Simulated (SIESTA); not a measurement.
Crystal: Ta2CN.

```
Ta N C
1.0
    -2.22362    2.22362    4.48763
     2.22362   -2.22362    4.48763
     2.22362    2.22362   -4.48763
Ta N C
4 2 2
Direct
  0.50957 0.00957 0.50000
  0.99043 0.49043 0.50000
  0.24043 0.24043 0.00000
  0.75957 0.75957 0.00000
  0.25000 0.75000 0.50000
  0.50000 0.50000 0.00000
  0.75000 0.25000 0.50000
  0.00000 0.00000 0.00000
```

The cell comes from a database or a generator and needn't be the stable form of this composition.

* Program: SIESTA 5.4.2
* Task: single point
* Functional: PBEsol
* Potentials or basis: PseudoDojo 0.4 standard (PBEsol files)
* Basis: DZP (energy shift 0.003 Ry; two zetas on semicore shells)
* Grid cutoff: 800 Ry
* Energy shift: 0.003 Ry
* k mesh: 8 × 8 × 8
* Occupations: fermi-dirac, width 0.05 eV
* Spin: no spin polarisation

On this cell: pressure -5.4 GPa; largest force 0.014 eV/Å; band gap on the k mesh none (metal or under the smearing width).

The same run follows on a disturbed copy (atoms moved at random, drawn with an rms of 0.05 Å):

```
Ta N C
1.0
    -2.22362    2.22362    4.48763
     2.22362   -2.22362    4.48763
     2.22362    2.22362   -4.48763
Ta N C
4 2 2
Direct
  0.49537 0.00761 0.48381
  0.99490 0.49176 0.49841
  0.24541 0.23942 0.00023
  0.77002 0.75064 0.98939
  0.24102 0.74523 0.49973
  0.50626 0.50074 0.00190
  0.75760 0.26070 0.51718
  0.99811 0.98642 0.98250
```

What does the disturbed cell give?

The energy (extrapolated to zero smearing) moves by +23.8 meV/atom; pressure -4.0 GPa; largest force 1.742 eV/Å; band gap on the k mesh none (metal or under the smearing width).

Forces in eV/Å, atoms in the order of the input:
```
Ta  -0.014  1.087  0.098
Ta  -0.694  0.037 -0.256
Ta   0.039  0.082 -0.031
Ta   1.628 -0.267 -0.560
N   -0.241  0.163  0.620
N   -0.036 -0.150 -0.052
C   -1.511 -0.380 -0.118
C    0.831 -0.572  0.298
```

Stress tensor (GPa, compression positive):
```
-2.85  0.10 -0.17
 0.10 -4.90 -0.53
-0.17 -0.53 -4.37
```

Caveats: short orbitals over semicore shells can move pressures by several GPa; the basis of atomic orbitals isn't converged, which shifts pressures, moduli and gaps.

Timing: of two timed runs behind this (PBEsol single point; inputs of 8 atoms), the shorter took 4.8 min of wall time and the longer 5.5 min, on one thread of Arm Neoverse V2. Launch command: `siesta < Ta2CN.fdf > Ta2CN.out 2>&1`. The hosts were shared with other jobs, which can slow a run.
